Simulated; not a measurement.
## NbN: stiffness from a series of strains

```xyz
2
Lattice="0.0000 2.1945 2.1945 2.1945 0.0000 2.1945 2.1945 2.1945 0.0000" Properties=species:S:1:pos:R:3 pbc="T T T"
Nb    2.1945    2.1945    2.1945
N     0.0000    0.0000    0.0000
```

Atoms are numbered in the order listed.

The cell comes from COD entry 1538667, which wasn't checked; take it as a given geometry.

Method: DFT, PBE, all-electron LAPW, scalar-relativistic.

Settings: a Γ-centred 13×13×13 k mesh, Fermi–Dirac smearing of 0.08 eV, basis error target 0.25 meV/atom, no spin polarisation.

The strain is applied along the Cartesian axes of the cell as listed (γ is the engineering shear, twice εxy = εyz = εzx). Fractional coordinates are held (clamped ions).

σ is the change of stress from the unstrained cell, whose pressure is 7.07 GPa (positive in compression); in σ tension is positive, so slopes are stress–strain coefficients at that pressure. In a metal the k mesh adds noise.

Only quantities that a quadratic follows smoothly over the whole series are listed; rougher ones are left out.

```
      γ  σxy (GPa)
-0.0300      -2.73
-0.0100      -0.91
 0.0000       0.00
 0.0100       0.87
 0.0200       1.72
 0.0300       2.52
```

(1) Fit the series and read off the stiffness at zero strain.

(2) One run, at γ = -0.0200, is withheld. Predict its row.

Answers

(1) Least-squares fits y = p0 + p1 x + p2 x² to the rows give σxy (GPa): p1 = 87.8, p2 = -110. So C44 (clamped ions) = 88 GPa.

(2) The fits give -1.80; the run gave -1.85.

Timing: 7 timed runs behind this (inputs of 2 atoms) needed 34 to 54 s of wall time each (median 45 s), on one thread of Arm Neoverse V1 or Intel Xeon Platinum 8488C (Sapphire Rapids). Launch command of the longest: `dft run input.yaml --threads 1 --pin off --max-ram 3072MiB --backend cpu --events-out ev --progress --plain --runs-dir out`. The hosts were shared, so the times are rough. The program was a development build.
